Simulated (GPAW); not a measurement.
Crystal: WS2 (Tungstenite).

```
W S
1.0
     3.18000    0.00000    0.00000
    -1.59000    2.75396    0.00000
     0.00000    0.00000   12.50000
W S
2 4
Direct
  0.66667 0.33333 0.75000
  0.33333 0.66667 0.25000
  0.66667 0.33333 0.37500
  0.33333 0.66667 0.62500
  0.33333 0.66667 0.87500
  0.66667 0.33333 0.12500
```

```yaml
Program: GPAW 26.7.0
Task: relaxation of cell and atoms
Functional: BLYP
Potentials_or_basis: PAW data sets generated in the run's folder for this functional
Cutoff: 600 eV
Basis: pw
k_mesh: 6 × 6 × 2
Occupations: fermi-dirac, width 0.05 eV
Spin: no spin polarisation
```

At the start: pressure 8.8 GPa; volume 18.24 Å³/atom.

Task: Where does the relaxation end?

Result: Over 20 steps the energy falls by 59.7 meV/atom and the volume is 26.62 Å³/atom (+45.9 %); space group P6_3/mmc (No. 194, to 0.05 Å).

Step by step:
| step | energy change (eV) | largest force (eV/Å) | pressure (GPa) | volume (Å³) |
| --- | --- | --- | --- | --- |
| 1 | 0.0000 | 0.4442 | 8.76 | 109.47 |
| 2 | -0.0474 | 0.1939 | 6.92 | 110.25 |
| 3 | -0.1175 | 0.3814 | 2.28 | 112.77 |
| 4 | -0.1346 | 0.4468 | 1.28 | 113.73 |
| 5 | -0.1792 | 0.4178 | -0.62 | 116.74 |
| 6 | -0.1974 | 0.2280 | -0.65 | 118.17 |
| 7 | -0.2036 | 0.0533 | -0.04 | 118.48 |
| 8 | -0.2062 | 0.0204 | 0.38 | 118.43 |
| 9 | -0.2121 | 0.1242 | 1.04 | 118.46 |
| 10 | -0.2238 | 0.2368 | 1.79 | 118.95 |
| 11 | -0.2469 | 0.3243 | 2.41 | 120.69 |
| 12 | -0.2799 | 0.2928 | 2.26 | 124.27 |
| 13 | -0.3075 | 0.1745 | 1.46 | 128.59 |
| 14 | -0.3259 | 0.0716 | 0.65 | 133.35 |
| 15 | -0.3368 | 0.0284 | 0.22 | 138.20 |
| 16 | -0.3440 | 0.0262 | 0.11 | 143.01 |
| 17 | -0.3494 | 0.0356 | 0.14 | 147.83 |
| 18 | -0.3534 | 0.0392 | 0.17 | 152.75 |
| 19 | -0.3566 | 0.0189 | 0.12 | 157.33 |
| 20 | -0.3579 | 0.0085 | 0.06 | 159.72 |

Final structure:
```
CELL_PARAMETERS angstrom
3.25526 0.00000 0.00000
-1.62763 2.81914 0.00000
0.00000 0.00000 17.40472
ATOMIC_POSITIONS crystal
W 0.66667 0.33333 0.75000
W 0.33333 0.66667 0.25000
S 0.66667 0.33333 0.34014
S 0.33333 0.66667 0.65986
S 0.33333 0.66667 0.84014
S 0.66667 0.33333 0.15986
```

Caveat: the k mesh is coarse; the real-space grid changes only in steps as the cell moves; the volume moved by over 15 % at a fixed basis, so the end points are rough; this functional lacks dispersion, which binds the layers, so the pressure and a relaxed spacing across them are unreliable, and here the layers came unbound; the volume moved by +46 % from the deposited cell, more than functionals usually miss.

A run of the BLYP cell relaxation behind this (6 atoms in its input) took 14 min (wall time) on one thread of AMD EPYC 7R43 (Zen 3). The host was shared with other jobs, which can slow a run.
